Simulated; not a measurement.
K3P (P6_3/mmc) from a database structure at its r2SCAN geometry, run in a plane-wave code at 2 levels of theory. Calculated for a static, non-magnetic cell.

The LDA input:
```yaml
crystal:
  lattice:
    - [5.6744805208, 0.0, 0.0]
    - [-2.8372402604, 4.9142442843, 0.0]
    - [0.0, 0.0, 10.0353188049]
  atoms:
    - { symbol: K, position: [0.3333333333, 0.6666666667, 0.5808445069] }
    - { symbol: K, position: [0.6666666667, 0.3333333333, 0.0808445069] }
    - { symbol: K, position: [0.6666666667, 0.3333333333, 0.4191554931] }
    - { symbol: K, position: [0.3333333333, 0.6666666667, 0.9191554931] }
    - { symbol: K, position: [0.0, 0.0, 0.75] }
    - { symbol: K, position: [0.0, 0.0, 0.25] }
    - { symbol: P, position: [0.6666666667, 0.3333333333, 0.75] }
    - { symbol: P, position: [0.3333333333, 0.6666666667, 0.25] }
kpoints:
  mp_grid: { grid: [6, 6, 4] }
  band_path:
    path:
      - [0.0, 0.0, 0.0]
      - [0.5, 0.0, 0.0]
      - [0.3333333333, 0.3333333333, 0.0]
      - [0.0, 0.0, 0.5]
      - [0.5, 0.0, 0.5]
      - [0.3333333333, 0.3333333333, 0.5]
      - [0.0, 0.5, 0.0]
    npoints: 1
hamiltonian:
  xc: lda
scf:
  occupations: { method: fixed }
  n_extra_bands: 6
output:
  forces: true
  stress: true
  eigenvalues: true
```

Main results, then, where recorded, the levels near the gap in eV from the Fermi energy (columns number the bands from 0), one row a point of the path (Γ, M, K, A, L, H, M):
```
Crystal: 8 atoms, lattice volume = 279.843 Å³
Symmetry: 24 space group operations
Space group: P63/mmc (ITA 194)
```
```
Basis set: ecut = 420 eV, 5517 PW (Γ)
Bands: 38, of which v1, the nominal top of the filled ones, is band 32 counted from 1 (31 counted from 0)
k-points: 21 of 144
Free energy (F): -10431.668349 eV
Fermi energy:    3.683777 eV
--- Forces (eV/Å), atoms counted from 1 ---
  atom   1  K       0.00000      0.00000    -0.04503
  atom   2  K       0.00000      0.00000    -0.04503
  atom   3  K       0.00000      0.00000      0.04503
  atom   4  K       0.00000      0.00000      0.04503
  atom   5  K       0.00000      0.00000      0.00000
  atom   6  K       0.00000      0.00000      0.00000
  atom   7  P       0.00000      0.00000      0.00000
  atom   8  P       0.00000      0.00000      0.00000
--- Stress (GPa, compression-positive) ---
       -1.392521       0.000000       0.000000
        0.000000      -1.392521       0.000000
        0.000000       0.000000      -1.311139
  P = ⅓ Tr σ = -1.3654 GPa (-13.654 kbar)
```
```tsv
band_28	band_29	band_30	band_31	band_32	band_33	band_34
-0.255	-0.111	-0.111	-0.098	0.141	2.512	2.775
-0.530	-0.187	-0.082	0.000	1.729	1.740	2.571
-0.473	-0.473	-0.316	-0.316	1.792	1.907	2.749
-0.184	-0.184	-0.184	-0.184	1.392	1.392	3.302
-0.251	-0.251	-0.040	-0.040	1.620	1.620	2.994
-0.654	-0.654	-0.032	-0.032	1.826	1.826	2.417
-0.530	-0.187	-0.082	0.000	1.729	1.740	2.571
```

The LDA gap is indirect, 0.14 eV (M to Γ), below the direct gap of 0.24 eV at Γ.

Task: Another run on the same cell gave
```
Basis set: ecut = 420 eV, 5517 PW (Γ)
Bands: 38, of which v1, the nominal top of the filled ones, is band 32 counted from 1 (31 counted from 0)
k-points: 14 of 72
hybrid outer 1: dexx = +1.374e-2 eV, tail = 1.84e-5 eV
hybrid outer 2: dexx = +4.081e-7 eV, tail = 1.39e-8 eV, Δε = 1.66e-3 eV, ΔF = 1.44e-3 eV/Å
Free energy (F): -10746.151170 eV
Fermi energy:    3.553309 eV
--- Forces (eV/Å), atoms counted from 1 ---
  atom   1  K       0.00000      0.00000    -0.02565
  atom   2  K       0.00000      0.00000    -0.02565
  atom   3  K       0.00000      0.00000      0.02565
  atom   4  K       0.00000      0.00000      0.02565
  atom   5  K       0.00000      0.00000      0.00000
  atom   6  K       0.00000      0.00000      0.00000
  atom   7  P       0.00000      0.00000      0.00000
  atom   8  P       0.00000      0.00000      0.00000
--- Stress (GPa, compression-positive) ---
        0.108352       0.000000       0.000000
        0.000000       0.108352       0.000000
        0.000000       0.000000       0.141892
  P = ⅓ Tr σ = 0.1195 GPa (1.195 kbar)
```
```tsv
band_28	band_29	band_30	band_31	band_32	band_33	band_34
-0.227	-0.092	-0.092	-0.068	0.837	3.477	3.550
-0.511	-0.170	-0.066	0.000	2.410	2.466	3.458
-0.456	-0.456	-0.300	-0.300	2.517	2.569	3.638
-0.160	-0.160	-0.160	-0.160	2.073	2.073	4.306
-0.221	-0.221	-0.032	-0.032	2.311	2.311	3.953
-0.646	-0.646	-0.017	-0.017	2.528	2.528	3.279
-0.511	-0.170	-0.066	0.000	2.410	2.466	3.458
```
Which level of theory and mesh gave it?

Result: It is HSE06, judged by the exchange loop and the size of the gap (a near hybrid could fit too), on 6×6×2; the blocks that differ from the first input, but for the band path:
```yaml
kpoints:
  mp_grid: { grid: [6, 6, 2] }
hamiltonian:
  xc: hse06
```
With HSE06 the valence top lies at M and the conduction bottom at Γ, 0.84 eV higher; the smallest vertical gap, at Γ, is 0.90 eV. The mean stress, +0.1 GPa, is small, and the program warns that its thresholds are loose for a hybrid's stress.

The hybrids run on coarser meshes, which limits their stresses and small splittings of levels.

Totals of different functionals can't be compared.

The meshes of the hybrids are coarse, so their gaps aren't converged to the digits shown.

Run times: 5 timed runs behind this (inputs of 8 atoms) took 8.5 to 74 s of wall time each (median 14 s), on 2 threads of AMD EPYC 7R13 (Zen 3), plus one NVIDIA H100 GPU for one of the runs. Among them: LDA single point, 8.5 s on 2 threads; r2SCAN relaxation, 49 s on 2 threads; HSE06 single point, 74 s on one NVIDIA H100 GPU, with 2 threads. The times give a sense of scale, and aren't a controlled comparison. The hosts were shared with other jobs. The program was a development build.
